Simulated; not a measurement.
## CO on several surfaces: where does it stick?

Plane-wave DFT, PBE+D3(BJ), scalar-relativistic PAW potentials, cutoff 420 eV, no spin-orbit coupling; no spin polarisation. One CO on the relaxed slab of each surface, relaxed from 2 starts; the lowest end is kept. E_ads counts from the clean slab and the free molecule, negative is bound, no zero-point or thermal terms.

| surface | area per molecule (Å²) | slab thickness (Å) |
| --- | --- | --- |
| Ru (P6_3/mmc)(001), top plane Ru | 25 | 6.4 |
| ZnO (P6_3mc)(100), top plane ZnO | 34 | 6.6 |
| Ag (Fm-3m)(111), top plane Ag | 29 | 4.7 |
| Cu (Fm-3m)(100), top plane Cu | 25 | 5.3 |

Order the surfaces by binding, and say what becomes of the molecule.

| surface | E_ads (eV) | ends as | lowest atom over the slab (Å) |
| --- | --- | --- | --- |
| Ru (P6_3/mmc)(001), top plane Ru | -2.15 | one piece | 1.89 |
| Cu (Fm-3m)(100), top plane Cu | -1.12 | one piece | 1.84 |
| ZnO (P6_3mc)(100), top plane ZnO | -0.54 | one piece | 1.62 |
| Ag (Fm-3m)(111), top plane Ag | -0.38 | one piece | 2.12 |

What does that mean for selective growth or etching at 600 K?

Where it stays in one piece the residence time is τ = 10⁻¹³ s × exp(−E_ads/k_BT): Ru (P6_3/mmc)(001), top plane Ru 10^5 s, Cu (Fm-3m)(100), top plane Cu 10^-4 s, ZnO (P6_3mc)(100), top plane ZnO 10^-8 s, Ag (Fm-3m)(111), top plane Ag 10^-10 s. Times of over a second mean that it doesn't desorb within a process step: it stays, reacts or is displaced. The spread of 1.77 eV between the strongest and the weakest surface is 34 k_BT, which favours Ru (P6_3/mmc)(001), top plane Ru. Selectivity in a process also hangs on barriers, coverage, defects and the groups that really cover the surface; few starts were tried, so lower ends can exist.

Slabs are thin, meshes coarse (errors of a tenth or two of an eV), and their faces ideal or simply closed, not reconstructed as in a reactor.

Cost: about 190 core-minutes for the runs cited, on Arm Neoverse V2, Intel Xeon 6975P-C (Granite Rapids), Intel Xeon Platinum 8259CL (Skylake/Cascade Lake) and other processors (shared hosts).